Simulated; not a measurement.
# Rb2S: short molecular dynamics, part 2 of 2

This session takes Rb2S and sets out to follow short trajectories in a supercell.

DFT PBE, scalar-relativistic, plane waves, PAW.

## Step 4: Molecular dynamics, 200 K

26 steps of 3 fs with a Langevin thermostat, velocities drawn for 200 K, at 1.00 times the reference volume.

File input.yaml:

```yaml
crystal:
  lattice:
    - [-3.825, -3.825, 7.65]
    - [3.825, -7.65, 3.825]
    - [3.825, 3.825, 7.65]
  atoms:
    - { symbol: Rb, position: [0.875, 0.0, 0.375] }
    - { symbol: Rb, position: [0.2083333333, 0.3333333333, 0.375] }
    - { symbol: Rb, position: [0.5416666667, 0.6666666667, 0.375] }
    - { symbol: Rb, position: [0.0416666667, 0.6666666667, 0.875] }
    - { symbol: Rb, position: [0.375, 0.0, 0.875] }
    - { symbol: Rb, position: [0.7083333333, 0.3333333333, 0.875] }
    - { symbol: Rb, position: [0.625, 1.0, 0.125] }
    - { symbol: Rb, position: [0.9583333333, 0.3333333333, 0.125] }
    - { symbol: Rb, position: [0.2916666667, 0.6666666667, 0.125] }
    - { symbol: Rb, position: [0.7916666667, 0.6666666667, 0.625] }
    - { symbol: Rb, position: [0.125, 0.0, 0.625] }
    - { symbol: Rb, position: [0.4583333333, 0.3333333333, 0.625] }
    - { symbol: S, position: [0.0, 0.0, 0.0] }
    - { symbol: S, position: [0.3333333333, 0.3333333333, 0.0] }
    - { symbol: S, position: [0.6666666667, 0.6666666667, 0.0] }
    - { symbol: S, position: [0.1666666667, 0.6666666667, 0.5] }
    - { symbol: S, position: [0.5, 0.0, 0.5] }
    - { symbol: S, position: [0.8333333333, 0.3333333333, 0.5] }
basis:
  ecutwfc: 420
kpoints:
  mp_grid: { grid: [2, 2, 1], shift: [0.5, 0.5, 0.0] }
hamiltonian:
  xc: pbe
scf:
  occupations: { method: fermi_dirac, width: 0.02 }
  lower_state_search: "off"
  convergence: { dr2_threshold: 1.0e-07 }
output:
  forces: true
  stress: true
md:
  timestep: 3.0
  n_steps: 26
  ensemble: nvt_langevin
  temperature: 200.0
  initial_velocities: maxwell_boltzmann
  seed: 33568
  friction: 0.02
```

On the command line:

```sh
$ dft run input.yaml --threads 4 --pin off --max-ram 5120MiB --backend cpu --events-out ev --progress --plain --runs-dir out
```

The log of the run:

```text
Warning: md: disabling space-group detection — thermal motion breaks the input geometry's symmetry, so no spatial operation reduces the k-mesh or symmetrises the density; time reversal is kept, so that k and −k are solved as one point where they differ and the mesh holds both, and exact exchange and, on two spinor components, a DFT+U term hold to it where the run has them: on two components no moment then forms, and a state that bears one, which a typed moment (crystal.atoms[].spin; refused beside efield: under a hybrid functional) reaches, can lie lower, under hf by electronvolts; crystal.symmetry.detect: false (a key that needs symmetry detection or time reversal refuses this as the deck is read) with time_reversal: false beside it drops time reversal too
Warning: output.stress: scf.convergence.dr2_threshold = 1e-7 eV (the SCF's general default) is looser than the 1.8e-9 eV advised for a printed stress (1e-10 eV for each atom of the cell: 18). What an SCF threshold leaves in a stress goes as its square root, and in the free energy as the threshold itself, and one threshold admits the most on a small cell: of the crystals measured, under no hybrid functional and no lock of the moments, on runs that ended without the residual-converged pass, on stresses that held no estimate of that error, the worst erred by over 100 MPa in a component at 1e-7 eV an atom and by under 5 at 1e-10. Set scf.convergence.dr2_threshold to 1.8e-9 eV or tighter. The threshold is an SCF's pass mark: one that does not reach it within its budget of iterations ends unconverged, or closes short of it on a stop that the run arms, and scf.convergence.dr2_threshold's page says what that costs each kind of run
Warning: RAYON_NUM_THREADS=4 ignored (pool sized by the plan → 4); use --threads N
Engine: dft, x86_64-unknown-linux-gnu
Pseudopotentials: kind: paw
Pseudopotential: Rb, paw, valence charge 9, recommended cutoff 420 eV (normal), Rb.paw
Pseudopotential: S, paw, valence charge 6, recommended cutoff 420 eV (normal), S.paw
Functional definition: PBE
  parameter kappa = 0.804
  parameter beta = 0.06672455060314922
  exchange = pbe_x(kappa = kappa, mu = beta*pi^2/3)
  correlation = pbe_c(beta = beta)
Crystal: 18 atoms, lattice volume = 671.546 Å³
Basis set: ecut = 420 eV, 13093 PW (Γ), exchange–correlation on 128×128×128 points (8 copies of the dense FFT grid, shifted against one another)
Bands: 90, of which v1, the nominal top of the filled ones, is band 72 counted from 1 (71 counted from 0)
Symmetry: 1 space group operations
k-points: 2 of 4 (time reversal used)
Non-local potential: Rb, projectors of the file, l = 0: 3, l = 1: 2, l = 2: 2
Non-local potential: S, projectors of the file, l = 0: 2, l = 1: 2, l = 2: 2
PAW form: soft (Blöchl's): semilocal exchange-correlation on the pseudo side does not see the compensation charge
PAW one-centre angular grid: Rb, 110 points (default); XC on 64 Gauss nodes
PAW one-centre angular grid: S, 110 points (default); XC on 64 Gauss nodes
Initial density: superposition of atomic densities (neutral atoms: chi_scale 0, normalization atom), corrected by the library's trained network
Initial wavefunctions: pseudopotential atomic-orbital guess
Functional: x = pbe(κ = 0.804, μ = 0.2195149727645171), c = pbe(β = 0.06672455060314922)
SCF iter   1: F=—  HF=-44638.594182 eV  |F-HF|=—  |Δ(HF+E_count)|=         —  Δρ=4.42e-4  dr2=2.43e-3  ethr=1.77e-3  ⟨swp⟩=12.5  Hψ=965  notcnv=0  defer=1
preconditioner: auto → Resta (q_TF=auto, 2.111 Å⁻¹)  ε∞=2.8  [insulator: Δε(μ)=2.546 eV  Ē_g=11.833 eV  σ=0.020 eV  W_gap=1.00  n_scr=108 (ndim 8)  ℏωp=15.7 eV  f_vac=0.117  D(μ)=0.00/eV (n_scr^D=0)  ε∞_Penn≈2.8]
SCF iter   2: F=—  HF=-44638.598689 eV  |F-HF|=—  |Δ(HF+E_count)|=   4.51e-3  Δρ=2.04e-4  dr2=3.65e-4  ethr=1.69e-6  ⟨swp⟩=3.0  Hψ=471  notcnv=0  defer=18
SCF iter   3: F=—  HF=-44638.599445 eV  |F-HF|=—  |Δ(HF+E_count)|=   7.56e-4  Δρ=7.36e-5  dr2=7.82e-5  ethr=2.53e-7  ⟨swp⟩=2.0  Hψ=288  notcnv=0  defer=18
SCF iter   4: F=—  HF=-44638.600668 eV  |F-HF|=—  |Δ(HF+E_count)|=   1.22e-3  Δρ=2.00e-5  dr2=6.87e-6  ethr=5.43e-8  ⟨swp⟩=2.0  Hψ=288  notcnv=0  defer=18
SCF iter   5: F=—  HF=-44638.600708 eV  |F-HF|=—  |Δ(HF+E_count)|=   4.02e-5  Δρ=4.41e-6  dr2=2.39e-7  ethr=4.77e-9  ⟨swp⟩=2.5  Hψ=289  notcnv=0  defer=18
SCF iter   6: F=-44638.600708 eV  HF=-44638.600709 eV  |F-HF|=1.26e-8  |Δ(HF+E_count)|=   6.94e-7  Δρ=1.96e-6  dr2=4.71e-8  ethr=6.94e-11  ⟨swp⟩=5.0  Hψ=656  notcnv=0
SCF 1 converged in 6 iterations: F = -44638.600708 eV  dr2 = 4.71e-8
md step     0: t =     0.00 fs  T =   188.9 K  F+E_penalty+E_count = -44638.60070849 eV  E_kin = 0.439484 eV  P_inst = 1.3954 GPa  (6 SCF iters)
Initial density: handed on by an earlier stage of this run
Initial wavefunctions: those handed on with the density
iter 1 solved again at ethr=4.80e-7 eV; its pass at ethr=3.10e-3 eV (dr2=6.92e-4 eV) is discarded
SCF iter   1: F=—  HF=-44638.598304 eV  |F-HF|=—  |Δ(HF+E_count)|=         —  Δρ=2.95e-4  dr2=9.29e-4  ethr=4.80e-7  ⟨swp⟩=4.0  Hψ=1007  notcnv=0
preconditioner: auto → Resta (q_TF=auto, 2.111 Å⁻¹)  ε∞=2.8  [insulator: Δε(μ)=2.555 eV  Ē_g=11.843 eV  σ=0.020 eV  W_gap=1.00  n_scr=108 (ndim 8)  ℏωp=15.7 eV  f_vac=0.119  D(μ)=0.00/eV (n_scr^D=0)  ε∞_Penn≈2.8]
SCF iter   2: F=—  HF=-44638.598160 eV  |F-HF|=—  |Δ(HF+E_count)|=   1.44e-4  Δρ=1.41e-4  dr2=1.80e-4  ethr=4.80e-7  ⟨swp⟩=3.0  Hψ=300  notcnv=0
SCF iter   3: F=—  HF=-44638.598118 eV  |F-HF|=—  |Δ(HF+E_count)|=   4.24e-5  Δρ=3.84e-5  dr2=1.61e-5  ethr=1.25e-7  ⟨swp⟩=3.0  Hψ=312  notcnv=0
SCF iter   4: F=—  HF=-44638.599007 eV  |F-HF|=—  |Δ(HF+E_count)|=   8.89e-4  Δρ=9.09e-6  dr2=9.66e-7  ethr=1.12e-8  ⟨swp⟩=3.0  Hψ=300  notcnv=0
SCF iter   5: F=—  HF=-44638.599007 eV  |F-HF|=—  |Δ(HF+E_count)|=   5.26e-7  Δρ=3.38e-6  dr2=1.37e-7  ethr=6.94e-11  ⟨swp⟩=5.0  Hψ=656  notcnv=0
SCF iter   6: F=-44638.599008 eV  HF=-44638.599008 eV  |F-HF|=2.25e-8  |Δ(HF+E_count)|=   2.24e-7  Δρ=8.90e-7  dr2=1.17e-8  ethr=6.94e-11  ⟨swp⟩=4.0  Hψ=513  notcnv=0
SCF 2 converged in 6 iterations: F = -44638.599008 eV  dr2 = 1.17e-8
md step     1: t =     3.00 fs  T =   188.3 K  F+E_penalty+E_count = -44638.59900765 eV  E_kin = 0.438047 eV  P_inst = 1.3960 GPa  (6 SCF iters)
iter 1 solved again at ethr=4.60e-7 eV; its pass at ethr=3.10e-3 eV (dr2=6.62e-4 eV) is discarded
SCF iter   1: F=—  HF=-44638.593097 eV  |F-HF|=—  |Δ(HF+E_count)|=         —  Δρ=2.91e-4  dr2=8.86e-4  ethr=4.60e-7  ⟨swp⟩=4.0  Hψ=1006  notcnv=0
preconditioner: auto → Resta (q_TF=auto, 2.111 Å⁻¹)  ε∞=2.8  [insulator: Δε(μ)=2.554 eV  Ē_g=11.843 eV  σ=0.020 eV  W_gap=1.00  n_scr=108 (ndim 8)  ℏωp=15.7 eV  f_vac=0.119  D(μ)=0.00/eV (n_scr^D=0)  ε∞_Penn≈2.8]
SCF iter   2: F=—  HF=-44638.592962 eV  |F-HF|=—  |Δ(HF+E_count)|=   1.34e-4  Δρ=1.40e-4  dr2=1.77e-4  ethr=4.60e-7  ⟨swp⟩=3.0  Hψ=300  notcnv=0
SCF iter   3: F=—  HF=-44638.592964 eV  |F-HF|=—  |Δ(HF+E_count)|=   1.86e-6  Δρ=3.75e-5  dr2=1.56e-5  ethr=1.23e-7  ⟨swp⟩=3.0  Hψ=312  notcnv=0
SCF iter   4: F=—  HF=-44638.593802 eV  |F-HF|=—  |Δ(HF+E_count)|=   8.38e-4  Δρ=9.32e-6  dr2=1.02e-6  ethr=1.08e-8  ⟨swp⟩=3.0  Hψ=300  notcnv=0
SCF iter   5: F=—  HF=-44638.593803 eV  |F-HF|=—  |Δ(HF+E_count)|=   5.28e-7  Δρ=3.37e-6  dr2=1.34e-7  ethr=7.07e-10  ⟨swp⟩=2.0  Hψ=228  notcnv=0
SCF iter   6: F=-44638.593803 eV  HF=-44638.593803 eV  |F-HF|=2.09e-8  |Δ(HF+E_count)|=   2.35e-7  Δρ=8.83e-7  dr2=1.13e-8  ethr=6.94e-11  ⟨swp⟩=4.0  Hψ=596  notcnv=0
SCF 3 converged in 6 iterations: F = -44638.593803 eV  dr2 = 1.13e-8
md step     2: t =     6.00 fs  T =   182.2 K  F+E_penalty+E_count = -44638.59380284 eV  E_kin = 0.423948 eV  P_inst = 1.3965 GPa  (6 SCF iters)
[... from here on, the SCF cycles and remarks between the steps are left out ...]
md step     3: t =     9.00 fs  T =   218.0 K  F+E_penalty+E_count = -44638.58492684 eV  E_kin = 0.507141 eV  P_inst = 1.4144 GPa  (6 SCF iters)
md step     4: t =    12.00 fs  T =   193.2 K  F+E_penalty+E_count = -44638.57301796 eV  E_kin = 0.449602 eV  P_inst = 1.4116 GPa  (6 SCF iters)
md step     5: t =    15.00 fs  T =   201.2 K  F+E_penalty+E_count = -44638.55888428 eV  E_kin = 0.468198 eV  P_inst = 1.4220 GPa  (4 SCF iters)
md step     6: t =    18.00 fs  T =   194.6 K  F+E_penalty+E_count = -44638.54152821 eV  E_kin = 0.452700 eV  P_inst = 1.4288 GPa  (4 SCF iters)
md step     7: t =    21.00 fs  T =   182.4 K  F+E_penalty+E_count = -44638.52174124 eV  E_kin = 0.424496 eV  P_inst = 1.4349 GPa  (4 SCF iters)
md step     8: t =    24.00 fs  T =   207.5 K  F+E_penalty+E_count = -44638.49985355 eV  E_kin = 0.482846 eV  P_inst = 1.4553 GPa  (4 SCF iters)
md step     9: t =    27.00 fs  T =   182.3 K  F+E_penalty+E_count = -44638.47704669 eV  E_kin = 0.424100 eV  P_inst = 1.4573 GPa  (4 SCF iters)
md step    10: t =    30.00 fs  T =   176.7 K  F+E_penalty+E_count = -44638.45519143 eV  E_kin = 0.411173 eV  P_inst = 1.4663 GPa  (6 SCF iters)
md step    11: t =    33.00 fs  T =   169.3 K  F+E_penalty+E_count = -44638.43516963 eV  E_kin = 0.394002 eV  P_inst = 1.4738 GPa  (4 SCF iters)
md step    12: t =    36.00 fs  T =   169.5 K  F+E_penalty+E_count = -44638.41780275 eV  E_kin = 0.394383 eV  P_inst = 1.4821 GPa  (4 SCF iters)
md step    13: t =    39.00 fs  T =   138.5 K  F+E_penalty+E_count = -44638.40076810 eV  E_kin = 0.322284 eV  P_inst = 1.4788 GPa  (4 SCF iters)
md step    14: t =    42.00 fs  T =   159.9 K  F+E_penalty+E_count = -44638.38324806 eV  E_kin = 0.372104 eV  P_inst = 1.4952 GPa  (4 SCF iters)
md step    15: t =    45.00 fs  T =   170.4 K  F+E_penalty+E_count = -44638.36665121 eV  E_kin = 0.396489 eV  P_inst = 1.5073 GPa  (4 SCF iters)
md step    16: t =    48.00 fs  T =   165.2 K  F+E_penalty+E_count = -44638.35185308 eV  E_kin = 0.384251 eV  P_inst = 1.5129 GPa  (4 SCF iters)
md step    17: t =    51.00 fs  T =   156.2 K  F+E_penalty+E_count = -44638.33971855 eV  E_kin = 0.363359 eV  P_inst = 1.5152 GPa  (4 SCF iters)
md step    18: t =    54.00 fs  T =   141.7 K  F+E_penalty+E_count = -44638.33006903 eV  E_kin = 0.329669 eV  P_inst = 1.5136 GPa  (4 SCF iters)
md step    19: t =    57.00 fs  T =   141.9 K  F+E_penalty+E_count = -44638.32128559 eV  E_kin = 0.330130 eV  P_inst = 1.5165 GPa  (4 SCF iters)
md step    20: t =    60.00 fs  T =   132.6 K  F+E_penalty+E_count = -44638.31323440 eV  E_kin = 0.308581 eV  P_inst = 1.5154 GPa  (5 SCF iters)
md step    21: t =    63.00 fs  T =   135.3 K  F+E_penalty+E_count = -44638.30694937 eV  E_kin = 0.314883 eV  P_inst = 1.5178 GPa  (4 SCF iters)
md step    22: t =    66.00 fs  T =   123.9 K  F+E_penalty+E_count = -44638.30321829 eV  E_kin = 0.288179 eV  P_inst = 1.5136 GPa  (4 SCF iters)
md step    23: t =    69.00 fs  T =   135.5 K  F+E_penalty+E_count = -44638.30189650 eV  E_kin = 0.315175 eV  P_inst = 1.5164 GPa  (4 SCF iters)
md step    24: t =    72.00 fs  T =   151.4 K  F+E_penalty+E_count = -44638.30080835 eV  E_kin = 0.352230 eV  P_inst = 1.5200 GPa  (4 SCF iters)
md step    25: t =    75.00 fs  T =   138.4 K  F+E_penalty+E_count = -44638.29722544 eV  E_kin = 0.321902 eV  P_inst = 1.5142 GPa  (4 SCF iters)
iter 1 solved again at ethr=3.42e-7 eV; its pass at ethr=3.10e-3 eV (dr2=4.92e-4 eV) is discarded
SCF iter   1: F=—  HF=-44638.290656 eV  |F-HF|=—  |Δ(HF+E_count)|=         —  Δρ=2.75e-4  dr2=6.92e-4  ethr=3.42e-7  ⟨swp⟩=6.5  Hψ=1055  notcnv=0
preconditioner: auto → Resta (q_TF=auto, 2.111 Å⁻¹)  ε∞=2.8  [insulator: Δε(μ)=2.482 eV  Ē_g=11.834 eV  σ=0.020 eV  W_gap=1.00  n_scr=108 (ndim 8)  ℏωp=15.7 eV  f_vac=0.121  D(μ)=0.00/eV (n_scr^D=0)  ε∞_Penn≈2.8]
SCF iter   2: F=—  HF=-44638.290541 eV  |F-HF|=—  |Δ(HF+E_count)|=   1.14e-4  Δρ=1.34e-4  dr2=1.56e-4  ethr=3.42e-7  ⟨swp⟩=3.0  Hψ=300  notcnv=0
SCF iter   3: F=—  HF=-44638.290538 eV  |F-HF|=—  |Δ(HF+E_count)|=   3.08e-6  Δρ=3.25e-5  dr2=1.18e-5  ethr=1.09e-7  ⟨swp⟩=3.0  Hψ=318  notcnv=0
SCF iter   4: F=—  HF=-44638.291293 eV  |F-HF|=—  |Δ(HF+E_count)|=   7.55e-4  Δρ=7.09e-6  dr2=5.82e-7  ethr=8.18e-9  ⟨swp⟩=3.0  Hψ=322  notcnv=0
SCF iter   5: F=—  HF=-44638.291294 eV  |F-HF|=—  |Δ(HF+E_count)|=   4.48e-7  Δρ=2.93e-6  dr2=1.06e-7  ethr=6.94e-11  ⟨swp⟩=5.0  Hψ=632  notcnv=0
SCF iter   6: F=-44638.291294 eV  HF=-44638.291294 eV  |F-HF|=1.18e-8  |Δ(HF+E_count)|=   1.27e-7  Δρ=8.18e-7  dr2=8.99e-9  ethr=6.94e-11  ⟨swp⟩=4.0  Hψ=519  notcnv=0
SCF 27 converged in 6 iterations: F = -44638.291294 eV  dr2 = 8.99e-9
md step    26: t =    78.00 fs  T =   175.1 K  F+E_penalty+E_count = -44638.29129372 eV  E_kin = 0.407493 eV  P_inst = 1.5277 GPa  (6 SCF iters)
SCF converged after 6 iterations
Free energy (F): -44638.291294 eV
Harris-Foulkes:  -44638.291294 eV  (|F-HF|=1.18e-8)
Internal energy: -44638.291294 eV  (E = F + TS)
E sigma→0 (E₀):  -44638.291294 eV
Fermi energy:    4.797546 eV
--- Per-component energies (eV) ---
  E_band       = -987.102345
  E_kinetic    = 2966.272681
  E_local      = -7625.806000  (includes V_loc(G=0)·N_el)
  E_nonlocal   = 2249.109681
  E_hartree    = 2040.284303
  E_xc         = -2162.487349
  E_vxc        = -2184.398722  (∫ρ·V_xc dr)
  E_paw        = -35017.616434  (= ΣΔE_a)
  E_vpaw       = -472.848802  (= ΣTr[D̂ρ^β])
  E_aug_tail   = -0.000000  (compensation charges beyond the density's cutoff)
  E_ewald      = -7088.048176
  E_smearing   = -0.000000  (= −TS)
  E_closure    = 0.000000  (closes the sum)
  Σ components = -44638.291294   (vs F -44638.291294, Δ=0.00e0)
--- Forces (eV/Å), atoms counted from 1 ---
  atom   1  Rb    -0.25807616    -0.09571792    -0.27386680
  atom   2  Rb     0.06259025    -0.18155510     0.09913690
  atom   3  Rb     0.10424351     0.15964979    -0.15479075
  atom   4  Rb    -0.03670087    -0.14294163    -0.14167279
  atom   5  Rb     0.20760935     0.24245632     0.14040975
  atom   6  Rb     0.11145092    -0.07576898     0.14703051
  atom   7  Rb     0.03011029    -0.25135908     0.02193561
  atom   8  Rb    -0.00192579     0.25535962    -0.45358784
  atom   9  Rb     0.11328707    -0.24395727     0.23799174
  atom  10  Rb    -0.08787168     0.17192394     0.07034783
  atom  11  Rb     0.03401624    -0.08199707    -0.11244453
  atom  12  Rb     0.14508186    -0.18236787     0.13908955
  atom  13  S     -0.05037318     0.37486809     0.32340289
  atom  14  S     -0.31964663    -0.08379193    -0.19977570
  atom  15  S      0.00368712    -0.13201385     0.02060209
  atom  16  S     -0.09409017     0.14162666    -0.05771168
  atom  17  S     -0.25382795     0.23576455     0.12965612
  atom  18  S      0.29044867    -0.11017262     0.06423315
  max |Σ_I F_I| component: 1.40e-5 eV/Å
--- Stress (GPa, compression-positive) ---
        1.439707       0.066723       0.077640
        0.066723       1.420844       0.015739
        0.077640       0.015739       1.528190
  P = ⅓ Tr σ = 1.4629 GPa (14.629 kbar)
--- MD trajectory: 26 steps, t = 0.0 → 78.0 fs ---
  final state: T = 175.1 K   F+E_penalty+E_count = -44638.29129372 eV   E_kin = 0.407493 eV
```

Run time: 94 s. Hardware: 4 threads of Intel Xeon Platinum 8259CL at 2.50GHz (Skylake/Cascade Lake), shared host; peak memory 1.1 GiB.

## Step 5: The trajectory in numbers

Step by step (energy changes from step 0; pressure with its kinetic part):

| time (fs) | T (K) | potential (meV/atom) | pressure (GPa) |
| --- | --- | --- | --- |
| 0.0 | 189 | 0.0 | 1.4 |
| 3.0 | 188 | 0.1 | 1.4 |
| 6.0 | 182 | 0.4 | 1.4 |
| 9.0 | 218 | 0.9 | 1.4 |
| 12.0 | 193 | 1.5 | 1.4 |
| 15.0 | 201 | 2.3 | 1.4 |
| 18.0 | 195 | 3.3 | 1.4 |
| 21.0 | 182 | 4.4 | 1.4 |
| 24.0 | 208 | 5.6 | 1.5 |
| 27.0 | 182 | 6.9 | 1.5 |
| 30.0 | 177 | 8.1 | 1.5 |
| 33.0 | 169 | 9.2 | 1.5 |
| 36.0 | 170 | 10.2 | 1.5 |
| 39.0 | 138 | 11.1 | 1.5 |
| 42.0 | 160 | 12.1 | 1.5 |
| 45.0 | 170 | 13.0 | 1.5 |
| 48.0 | 165 | 13.8 | 1.5 |
| 51.0 | 156 | 14.5 | 1.5 |
| 54.0 | 142 | 15.0 | 1.5 |
| 57.0 | 142 | 15.5 | 1.5 |
| 60.0 | 133 | 16.0 | 1.5 |
| 63.0 | 135 | 16.3 | 1.5 |
| 66.0 | 124 | 16.5 | 1.5 |
| 69.0 | 136 | 16.6 | 1.5 |
| 72.0 | 151 | 16.7 | 1.5 |
| 75.0 | 138 | 16.9 | 1.5 |
| 78.0 | 175 | 17.2 | 1.5 |

Positions and forces at chosen times:

```xyz
18
Lattice="-3.825 -3.825 7.650 3.825 -7.650 3.825 3.825 3.825 7.650" Properties=species:S:1:pos:R:3:forces:R:3 pbc="T T T" time_fs=51.0 T_K=156
Rb   -1.822   -1.927    9.639   -0.236   -0.033   -0.199
Rb    1.941   -1.820    5.711    0.055   -0.231    0.128
Rb    1.882   -5.811    9.606    0.061    0.201   -0.122
Rb    5.778   -1.848    9.577    0.045   -0.177   -0.079
Rb    1.930    1.793    9.505    0.127    0.277    0.094
Rb    1.895   -1.889   13.260    0.069   -0.086    0.180
Rb    1.906   -9.490    9.541    0.058   -0.221    0.022
Rb   -1.900   -5.824    9.690    0.002    0.184   -0.383
Rb    1.898   -5.700    5.654    0.232   -0.211    0.291
Rb    1.947   -5.822   13.371   -0.066    0.128    0.073
Rb    1.895    1.895    5.746    0.013    0.077    0.031
Rb    1.940   -1.847    9.505    0.092   -0.264    0.170
S     0.055   -0.079   -0.099   -0.045    0.167    0.269
S     0.136   -3.854    3.893   -0.424    0.195   -0.187
S     0.006   -7.635    7.605    0.020   -0.082   -0.067
S     3.864   -3.812    7.765   -0.084   -0.013   -0.241
S     0.082   -0.084    7.635   -0.291    0.189    0.041
S    -0.081   -3.814   11.469    0.371   -0.098   -0.022
18
Lattice="-3.825 -3.825 7.650 3.825 -7.650 3.825 3.825 3.825 7.650" Properties=species:S:1:pos:R:3:forces:R:3 pbc="T T T" time_fs=78.0 T_K=175
Rb   -1.774   -1.914    9.674   -0.258   -0.096   -0.274
Rb    1.978   -1.798    5.704    0.063   -0.182    0.099
Rb    1.866   -5.799    9.589    0.104    0.160   -0.155
Rb    5.821   -1.839    9.606   -0.037   -0.143   -0.142
Rb    1.876    1.816    9.476    0.208    0.242    0.140
Rb    1.905   -1.881   13.256    0.111   -0.076    0.147
Rb    1.913   -9.469    9.524    0.030   -0.251    0.022
Rb   -1.887   -5.832    9.709   -0.002    0.255   -0.454
Rb    1.953   -5.638    5.642    0.113   -0.244    0.238
Rb    1.975   -5.842   13.352   -0.088    0.172    0.070
Rb    1.882    1.949    5.795    0.034   -0.082   -0.112
Rb    1.948   -1.879    9.485    0.145   -0.182    0.139
S     0.065   -0.141   -0.105   -0.050    0.375    0.323
S     0.105   -3.754    3.897   -0.320   -0.084   -0.200
S     0.014   -7.603    7.560    0.004   -0.132    0.021
S     3.898   -3.851    7.695   -0.094    0.142   -0.058
S     0.076   -0.111    7.592   -0.254    0.236    0.130
S    -0.022   -3.804   11.445    0.290   -0.110    0.064
```

Pair distribution functions g(r) over the second half, up to half the cell's height:

| r (Å) | Rb-S | Rb-Rb |
| --- | --- | --- |
| 2.95 | 0.0 | 0.0 |
| 3.05 | 0.1 | 0.0 |
| 3.15 | 4.6 | 0.0 |
| 3.25 | 10.2 | 0.0 |
| 3.35 | 12.2 | 0.0 |
| 3.45 | 5.0 | 0.0 |
| 3.55 | 0.3 | 0.0 |
| 3.65 | 0.0 | 2.4 |
| 3.75 | 0.0 | 5.9 |

## Step 6: What came out

This closing draws on all 2 parts.

| quantity | value |
| --- | --- |
| mean temperature, second half (200 K run) | 148 K, spread 15 K |
| mean pressure, second half (200 K run) | 1.5 GPa |
| mean potential energy above the perfect cell (200 K run) | 15 meV/atom |
| mean square move, first to last frame (200 K run) | Rb 0.02, S 0.01 Å² |

Over the second half of the 200 K run the temperature averages 148 K, with a standard deviation of 15 K. Among the stored frames no atom gets farther than 0.2 Å from its first place (drift of the whole removed), against a shortest distance of 3.31 Å, so within this short run the atoms stay near their sites. A harmonic crystal at 148 K would hold 18 meV/atom of potential energy; the run holds 15. The trajectories are far too short for converged averages.
